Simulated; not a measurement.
## Perturbing Si₂N₂O

Base: a measured structure from the Crystallography Open Database (COD), its atoms then relaxed with PBE in this cell.

```yaml
crystal:
  lattice:
    - [4.43450, -2.74650, 0.00000]
    - [4.43450, 2.74650, 0.00000]
    - [0.00000, 0.00000, 4.84900]
  atoms:
    - { symbol: Si, position: [0.02289, 0.32858, 0.27621] }
    - { symbol: Si, position: [0.97711, 0.67142, 0.77621] }
    - { symbol: Si, position: [0.67142, 0.97711, 0.27621] }
    - { symbol: Si, position: [0.32858, 0.02289, 0.77621] }
    - { symbol: N, position: [0.08872, 0.33950, 0.62344] }
    - { symbol: N, position: [0.91128, 0.66050, 0.12344] }
    - { symbol: N, position: [0.66050, 0.91128, 0.62344] }
    - { symbol: N, position: [0.33950, 0.08872, 0.12344] }
    - { symbol: O, position: [0.77553, 0.22447, 0.21670] }
    - { symbol: O, position: [0.22447, 0.77553, 0.71670] }
```

Sites (sets of like atoms) are named by element and the number of their first atom in this list.

The numbers come from a DFT calculation (PBE, plane waves and PAW, scalar-relativistic, 420 eV cutoff, Γ-centred 7×7×6 k-points, Fermi–Dirac smearing 0.02 eV).

Gradients in 10²¹ V/m²:

| site | atoms | V_zz base | η base | V_zz variant | η variant |
| --- | --- | --- | --- | --- | --- |
| Si | 1, 2, 3, 4 | -0.72 | 0.67 | -0.72 | 0.90 |
| N | 5, 6, 7, 8 | -4.80 | 0.04 | -4.55 | 0.14 |
| O | 9, 10 | 8.82 | 0.10 | 8.65 | 0.12 |

**Question.** Which change was made?
A. volume scaled by 0.98, ions relaxed
B. volume scaled by 1.06, ions relaxed
C. z stretched by 3 %, ions relaxed
D. z compressed by 2 %, ions relaxed

**Answer.** D. The largest change of V_zz is on N, from -4.80 to -4.55. In per cent, |V_zz| changes by 0 on Si, -5 on N, -2 on O (all sites that start above 0.5). Where |V_zz| stays above 0.1, η moves most on Si, from 0.67 to 0.90.

For the variant: At this changed cell the PBE pressure is 6 GPa.

Timing: 5 timed runs behind this (inputs of 10 atoms) needed 21 to 29 s of wall time each (median 25 s), on 4 threads of Intel Xeon Platinum 8488C (Sapphire Rapids). Launch command: `dft run input.yaml --threads 4 --pin off --max-ram 8192MiB --backend cpu --events-out ev --progress --plain --runs-dir out`. The hosts were shared with other jobs. The program was a development build.
